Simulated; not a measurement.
Write the native input for the program that does the following.

| Quantity | Value |
| --- | --- |
| Task | single point |
| Functional | HSE06 form with a typed share of exact exchange |
| Potentials or basis | built-in PAW |
| Cutoff | 420 eV (not typed: the program's choice for these potentials) |
| k mesh | 6 × 6 × 6 |
| Occupations | fermi-dirac, width 0.05 eV |
| Spin | no spin polarisation |
| Share of exact exchange | 0.35 |

CuO:

```
Cu O
1.0
     0.00000    2.11656    2.11656
     2.11656    0.00000    2.11656
     2.11656    2.11656    0.00000
Cu O
1 1
Cartesian
  1.9814 1.9843 0.1219
  2.2518 2.2488 1.9946
```

The cell comes from a database or a generator and needn't be the stable form of this composition.

The cell isn't the ideal one: atom 2 moved 0.45 Å.

These files were run (other wordings do the same):

input.yaml

```yaml
crystal:
  lattice:
    - [0.0, 2.11656, 2.11656]
    - [2.11656, 0.0, 2.11656]
    - [2.11656, 2.11656, 0.0]
  atoms:
    - { symbol: Cu, position: [0.02949772, 0.02810087, 0.90802599] }
    - { symbol: O, position: [0.47050228, 0.47189913, 0.59197401] }
hamiltonian:
  xc:
    exchange: pbe
    correlation: pbe
    exx: { coeff: 0.35, omega: 0.2078699 }
  pseudopotentials: { kind: paw }
kpoints:
  mp_grid: { grid: [6, 6, 6] }
scf:
  occupations: { method: fermi_dirac, width: 0.05 }
output:
  forces: true
  stress: true
  eigenvalues: true
  write_density: true
  write_potential: true
  elf: true
  volumetric_format: npy
```

Potentials or basis: built-in PAW.

Run with:

```sh
$ dft run input.yaml --threads 2 --pin off --max-ram 5632MiB --backend cpu --events-out ev --progress --plain --runs-dir out
```

Results of the run:

* Pressure: 10.3 GPa
* Largest force: 0.641 eV/Å
* Band gap on the k mesh: none (metal or under the smearing width)

Caveat: the k mesh is coarse (spacing up to 0.43 Å⁻¹), so the values aren't converged, least of all with exact exchange; the pressure holds a Pulay correction of +0.8 GPa for the finite cutoff; an odd number of electrons without spin polarisation forces a metal; a magnetic or distorted state may lie lower; the run has no spin polarisation; the PAW data sets come from PBE, with cores solved anew for the run's functional, which leaves a small shift of forces and pressure; the thresholds are loose for stress.

Run time: 66 s on 2 threads of Arm Neoverse V1 (shared host), peak memory 0.97 GiB.
